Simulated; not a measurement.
## AlAs: from a migration barrier to a jump rate

All numbers below come from an electronic-structure code, DFT PBEsol, scalar-relativistic, plane waves, PAW. Cutoff 420 eV, Γ-centred 4×4×4 k-points, Gaussian smearing of 0.05 eV. No spin polarisation.

In a supercell of 16 sites an atom of As jumps into a neighbouring As vacancy, a = 4.00 Å from site to site in the perfect crystal, with a cell charge of +3 (uniform background, no finite-size correction). The half-way point, relaxed in its symmetry, lies 1.803 eV above the relaxed vacancy. Take it as the barrier; the order of the saddle wasn't checked, and the cell is small.

Q: With an assumed attempt frequency of 10¹³ s⁻¹, how often does the jump happen, and how fast does the vacancy diffuse?

A: Transition-state theory gives Γ = ν exp(−E/k_BT), and one such jump direction contributes Γa²/6 to the vacancy's diffusion coefficient averaged over directions:

```csv
T (K),E/k_BT,Γ (1/s),Γa²/6 (cm²/s)
300,69.7,5.2 × 10^-18,1.4 × 10^-33
600,34.9,7.2 × 10^-3,1.9 × 10^-18
1000,20.9,8.2 × 10^3,2.2 × 10^-12
1500,13.9,8.8 × 10^6,2.3 × 10^-9
```

The rate reaches one jump a second at T = E/(k_B ln 10¹³) = 699 K. The number of equivalent jumps multiplies D if they link up through the crystal; a hop between two sites alone gives no long-range diffusion, which then waits on a higher barrier. In either case the atoms' own diffusion carries the vacancy concentration and a correlation factor besides. Rows above the melting point are formal, and so are rows where E/k_BT falls under about 3, since the theory needs rare jumps.

Q: How much does an error of 0.1 eV in the barrier matter?

A: It multiplies the rate by exp(0.1 eV/k_BT): 48 at 300 K and 3.2 at 1000 K, more than the usual doubt about ν at low temperature.

Cost: 2 runs of about 23 core-minutes in all, on AMD EPYC 7R43 (Zen 3) (shared hosts).